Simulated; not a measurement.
A trial structure of Ta₂H was built thus: random cell by space group and Wyckoff sites (P4_2/mmc, No. 131). Lengths were set from tabulated atomic sizes, so they are only a guess.

```yaml
crystal:
  lattice:
    - [4.83454, 0.00000, 0.00000]
    - [0.00000, 4.83454, 0.00000]
    - [0.00000, 0.00000, 3.99434]
  atoms:
    - { symbol: Ta, position: [0.26158, 0.50000, 0.00000] }
    - { symbol: Ta, position: [0.73842, 0.50000, 0.00000] }
    - { symbol: Ta, position: [0.50000, 0.26158, 0.50000] }
    - { symbol: Ta, position: [0.50000, 0.73842, 0.50000] }
    - { symbol: H, position: [0.00000, 0.50000, 0.00000] }
    - { symbol: H, position: [0.50000, 0.00000, 0.50000] }
```

Computed with an electronic-structure code, DFT PBE, scalar-relativistic, plane waves, PAW. Cutoff 420 eV, Gaussian smearing, Γ-centred meshes. Cell and atoms relax first on a coarse mesh and then on a finer one. In between, the cell is made exact in the group found at 0.06 Å. In metals the finer mesh still leaves noise of several meV/atom or more. The steps can't lower the symmetry of their start. No spin polarisation.

A guess keeps its type if space group and coordination stay and the shape of the cell changes little (axis ratios within about 15 %, angles within 6°); the volume may change.

Question: Does this structure survive the relaxation?

Answer: It doesn't keep its type. The symmetry stays P4_2/mmc (No. 131). The volume per atom grows by 54.5 %, from 15.6 to 24.0 Å³. The shortest distance goes from 1.26 Å (Ta–H) to 1.87 Å (Ta–H). The ratio c/a of the conventional cell changes by a factor of 0.49. Counting neighbours within 15 % of an atom's shortest distance, the start has H 2, Ta 1 and the end H 2, Ta 1. In detail, at the end Ta has 1 H at 1.87 Å, 6 Ta at 2.76–2.88 Å and 1 Ta at 3.33 Å; around H lie 2 Ta at 1.87 Å.

```cif
data_structure
_symmetry_space_group_name_H-M 'P4_2/mmc'
_symmetry_Int_Tables_number 131
_cell_length_a 7.0812
_cell_length_b 7.0812
_cell_length_c 2.8760
_cell_angle_alpha 90.000
_cell_angle_beta 90.000
_cell_angle_gamma 90.000
_cell_volume 144.21
loop_
_atom_site_label
_atom_site_type_symbol
_atom_site_symmetry_multiplicity
_atom_site_Wyckoff_symbol
_atom_site_fract_x
_atom_site_fract_y
_atom_site_fract_z
_atom_site_occupancy
Ta1 Ta 4 m 0.26478 0.50000 0.00000 1
H1 H 2 c 0.00000 0.50000 0.00000 1
```

Formation energies are uncorrected and refer to the elements' standard structures at the same level (H₂ as a molecule).

Question: At what energy does it end?

Answer: +0.82 eV/atom. It can't be a ground state, since the elements alone are lower.

The last run used a 6×6×14 mesh (in the run's order of axes) for its 6-atom cell and Gaussian smearing of 0.10 eV. These runs have no spin–orbit coupling, which can matter for Ta. With hydrogen, zero-point motion can shift formation energies by some tens of meV/atom. A structure relaxed within its symmetry needn't be a true minimum. Another cell of Ta2H relaxed alike, in C222 (a Materials Project cell), lies 0.98 eV/atom lower, so this cell isn't the stable form at this level.

Wall-clock times, where recorded: PBE single point (6 atoms), 3.7 s; PBE cell relaxation (5 runs, 3 to 6 atoms), 41 s to 5.1 min each. They ran on one thread of Intel Xeon Platinum 8259CL (Skylake/Cascade Lake). Launch command: `dft run input.yaml --threads 1 --pin off --max-ram 2560MiB --backend cpu --events-out ev --progress --plain --runs-dir out`. Each time covers all that its run computed. The hosts were shared, so the times are rough. The program was a development build.
